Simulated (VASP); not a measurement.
Runs of VASP 6.6.1 on BaF2 (Frankdicksonite). The structure is cubic, space group Fm-3m (No. 225). Conventional cell: a = 6.200 Å, b = 6.200 Å, c = 6.200 Å, α = 90.00°, β = 90.00°, γ = 90.00°. Ba (site symmetry m-3m) is surrounded by 8 F at 2.68 Å. Around F (site symmetry -43m) lie 4 Ba at 2.68 Å. 

```csv
task,potentials or basis,cell,k mesh,cutoff (eV),smearing,cutoff of the response function,frequency points,empty bands,GW scheme,GW iterations,mesh quality,gap on the mesh (eV),pressure (GPa)
single point,"VASP PAW PBE potentials, release 64 (Ba_sv, F)","atoms moved at random, drawn with an rms of 0.05 Å",8 × 8 × 8,520,fermi-dirac 0.05 eV,-,-,-,-,-,not flagged,6.75,2.5
single point,"VASP PAW PBE potentials, release 64 (Ba_sv, F)",as given,8 × 8 × 8,520,fermi-dirac 0.05 eV,-,-,-,-,-,not flagged,(a),2.4
single point,"VASP PAW PBE potentials, release 64 (Ba_sv_GW, F_GW)",as given,4 × 4 × 4,500,gaussian 0.02 eV,-,-,-,-,-,coarse,6.83,-
single point,"VASP PAW PBE potentials, release 64 (Ba_sv_GW, F_GW)",as given,3 × 3 × 3,500,gaussian 0.02 eV,-,-,-,-,-,coarse,6.90,-
```

Alike in all rows: level PBE; no spin polarisation.

Fill in the values left out.

(a) 6.76.

Caveats: some runs use coarse meshes; spin-orbit coupling is left out, which moves the levels of the heavy elements; the cutoff is under 1.25 times the usual one of these potentials, so pressure, stress and relaxed cells hold a basis-set (Pulay) error (some runs); an odd mesh through Γ misses points on the zone boundary, where band edges often lie (some runs).

A k mesh can miss the band edges, and the runs leave out spin-orbit coupling on Ba.

Time and hardware: 4 timed runs behind this (PBE single point; inputs of 3 atoms) took 6.3 s to 5.6 min of wall time each, on one MPI rank of AMD EPYC 9R45 (Zen 5) or Intel Xeon Platinum 8488C (Sapphire Rapids). Launch command: `mpirun -np 1 vasp_std > vasp.out`. The hosts were shared with other jobs.
